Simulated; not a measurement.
Ta: stiffness from a series of strains

```
CELL_PARAMETERS angstrom
-1.65128 1.65128 1.65128
1.65128 -1.65128 1.65128
1.65128 1.65128 -1.65128
ATOMIC_POSITIONS crystal
Ta 0.00000 0.00000 0.00000
```

The cell is COD entry 1541266, as deposited and not checked against the literature; nothing was relaxed.

No spin–orbit coupling, which matters for the heavy atoms here.

Method: DFT, PBE, all-electron LAPW, scalar-relativistic.

The runs use a Γ-centred 17×17×17 k mesh, Fermi–Dirac smearing of 0.08 eV, basis error target 0.5 meV/atom, no spin polarisation.

The strain is applied along the Cartesian axes of the cell as listed (the other components stay zero). Fractional coordinates are held (clamped ions).

σ is the change of stress from the unstrained cell, whose pressure is 3.06 GPa (positive in compression); in σ tension is positive, so slopes are stress–strain coefficients at that pressure. In a metal the k mesh adds noise.

Only quantities that a quadratic follows smoothly over the whole series are listed; rougher ones are left out.

```
    εzz  σzz (GPa)  σxx (GPa)
-0.0300      -9.12      -5.56
-0.0200      -5.88      -3.61
-0.0100      -2.85      -1.75
 0.0000       0.00       0.00
 0.0100       2.66       1.66
 0.0300       7.52       4.72
```

**Question.** Fit the series and read off the stiffness at zero strain.

**Answer.** Least-squares fits y = p0 + p1 x + p2 x² to the rows give σzz (GPa): p1 = 277, p2 = -880; σxx (GPa): p1 = 171, p2 = -470. So C11 = 277 GPa and C12 = 171 GPa, which gives B = (C11 + 2 C12)/3 = 206 GPa.

**Question.** One run, at εzz = 0.0200, is withheld. Predict its row.

**Answer.** The fits give 5.19, 3.24; the run gave 5.16, 3.24.

Run times: 7 timed runs behind this took 27 to 45 s of wall time each (median 45 s), on one thread of Arm Neoverse V2 (where recorded). Launch command of the longest: `dft run input.yaml --threads 1 --pin off --max-ram 3072MiB --backend cpu --events-out ev --progress --plain --runs-dir out`. Some hosts were shared with other jobs. The program was a development build.
